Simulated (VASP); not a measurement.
Fe: single point with PBE

Crystal: Fe.

```
Fe
1.0
     2.41537    0.00000    0.00000
     1.20126    2.35867    0.00000
     0.00726   -0.00016    4.27309
Fe
2
Cartesian
  3.0155 1.8173 3.2048
  0.6084 0.5412 1.0683
```

This isn't the form of Fe at room conditions, which is bcc.

```json
{
 "Program": "VASP 6.6.1",
 "Task": "single point",
 "Functional": "PBE",
 "Potentials or basis": "VASP PAW PBE potentials, release 64 (Fe)",
 "Cutoff": "520 eV",
 "k mesh": "4 × 4 × 2, shifted",
 "Occupations": "gaussian, width 0.1 eV",
 "Spin": "collinear spin, typed start",
 "Starting moments": "[2.82, 2.82] μB"
}
```

The pressure is -1.9 GPa. The largest force is 0.082 eV/Å and the band gap on the k mesh is none (metal or under the smearing width). The net moment is 5.12 μB per cell, the site moments are Fe +2.56 μB and the valence electrons inside the program's atomic spheres are Fe 7.15.

Forces on the atoms (eV/Å):
```
Fe  -0.082 -0.003  0.001
Fe   0.082  0.003 -0.001
```

Stress tensor (GPa, compression positive):
```
-2.97  1.66  0.07
 1.66 -0.21 -0.01
 0.07 -0.01 -2.49
```

Levels at points of the mesh, in eV from the Fermi level:
Spin up:
| k point | band 8 | band 9 | band 10 | band 11 | band 12 | band 13 |
| --- | --- | --- | --- | --- | --- | --- |
| (0.12, 0.12, 0.00) | -1.84 | -1.77 | -1.43 | -0.62 | 1.49 | 5.75 |
Spin down:
| k point | band 4 | band 5 | band 6 | band 7 | band 8 | band 9 |
| --- | --- | --- | --- | --- | --- | --- |
| (0.12, 0.12, 0.00) | -0.69 | -0.37 | 0.35 | 0.37 | 0.79 | 0.91 |

Wall time 15 s on 1 thread of AMD EPYC 7R43 64-Core Processor (Zen 3), on a shared host, peak memory 0.11 GiB.

Caveat: the k mesh is coarse (spacing up to 0.74 Å⁻¹), so the values aren't converged.
